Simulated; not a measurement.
**CdAg: further runs on the relaxed cell**

One table from this session's results is given with a row withheld; the runs are named, their logs left out.

Computed with an electronic-structure code (DFT PBEsol, scalar-relativistic, plane waves, PAW, unless a step's input says otherwise).

1 further run of the same task is left out (set aside as unsound or not needed).

## The structure to begin with

Symmetry: Pm-3m, No. 221, cubic system. The conventional cell has a = 3.310 Å, b = 3.310 Å, c = 3.310 Å, α = 90.00°, β = 90.00°, γ = 90.00°. Cd (site symmetry m-3m) has 8 Ag at 2.87 Å in its first shell of neighbours. Ag (site symmetry m-3m) has 8 Cd at 2.87 Å in its first shell of neighbours.

Coordinates:

```
Cd Ag
1.0
     3.30974    0.00000    0.00000
     0.00000    3.30974    0.00000
     0.00000    0.00000    3.30974
Cd Ag
1 1
Direct
  0.50000 0.50000 0.50000
  0.00000 0.00000 0.00000
```

This cell was relaxed beforehand with the same method: volume 18.13 Å³/atom, gap on the mesh none (metal).

The first run:

Contents of input.yaml:

```yaml
crystal:
  lattice:
    - [3.309743048, 0.0, 0.0]
    - [0.0, 3.309743048, 0.0]
    - [0.0, 0.0, 3.309743048]
  atoms:
    - { symbol: Cd, position: [0.5, 0.5, 0.5] }
    - { symbol: Ag, position: [0.0, 0.0, 0.0] }
basis:
  ecutwfc: 420
kpoints:
  mp_grid: { grid: [12, 12, 12] }
  band_path:
    path:
      - [[0.0, 0.0, 0.0], [0.0, 0.5, 0.0], [0.5, 0.5, 0.0], [0.0, 0.0, 0.0], [0.5, 0.5, 0.5], [0.0, 0.5, 0.0]]
      - [[0.5, 0.5, 0.5], [0.5, 0.5, 0.0]]
    npoints: 14
hamiltonian:
  xc: pbesol
scf:
  occupations: { method: gaussian, width: 0.1 }
  n_extra_bands: 6
output:
  forces: true
  stress: true
  eigenvalues: true
  populations: true
  dos: { projected: true, de: 0.02, nscf_kmesh: { grid: [18, 18, 18] } }
  bader: true
```

Started as:

```sh
$ dft run input.yaml --threads 1 --pin off --max-ram 2560MiB --backend cpu --events-out ev --progress --plain --runs-dir out
```

Among the steps run: Bands, states and charges; Back to the database's cell; Point at V/V0 = 0.97; Volume × 1.03; Volume × 0.94; The cell scaled to 1.06 of its volume; Volume × 0.91; Volume × 1.10; The cell scaled to 0.88 of its volume.

One of the session's tables, all rows but one given; the rest of the session is left out.

It belongs to the step «Fit of the equation of state». 

| volume (Å³/atom) | energy above the lowest point (meV/atom) | pressure (GPa) |
| --- | --- | --- |
| 15.953 | 104.2 | 17.60 |
| 16.497 | 54.5 | 11.84 |
| 17.040 | ? | ? |
| 17.584 | 5.3 | 3.21 |
| 18.128 | 0.0 | 0.01 |
| 18.672 | 4.6 | -2.61 |
| 19.216 | 17.2 | -4.76 |
| 19.941 | 44.1 | -7.00 |

Q: Estimate the row for volume (Å³/atom) = 17.040 from the others.

Worked estimate for «energy above the lowest point (meV/atom)». A straight line through the neighbours (16.497, 54.5) and (17.584, 5.3) gives 54.5 + (5.3 − 54.5) × (17.040 − 16.497) / (17.584 − 16.497) = 29.9; a parabola fitted to 4 rows on both sides gives 22.5.

As computed: energy above the lowest point (meV/atom): 22.6; pressure (GPa): 7.10. In «energy above the lowest point (meV/atom)» the line misses by +7.3 and the parabola by -0.1.

Wall times with 2 atoms in the input, where recorded: PBEsol single point (9 runs), 3.2 to 18 s each on one thread of Arm Neoverse V1; PBEsol cell relaxation, 16 s on one thread of Arm Neoverse V2. This isn't a like-for-like benchmark. The hosts were shared, so the times are rough. The program was a development build.
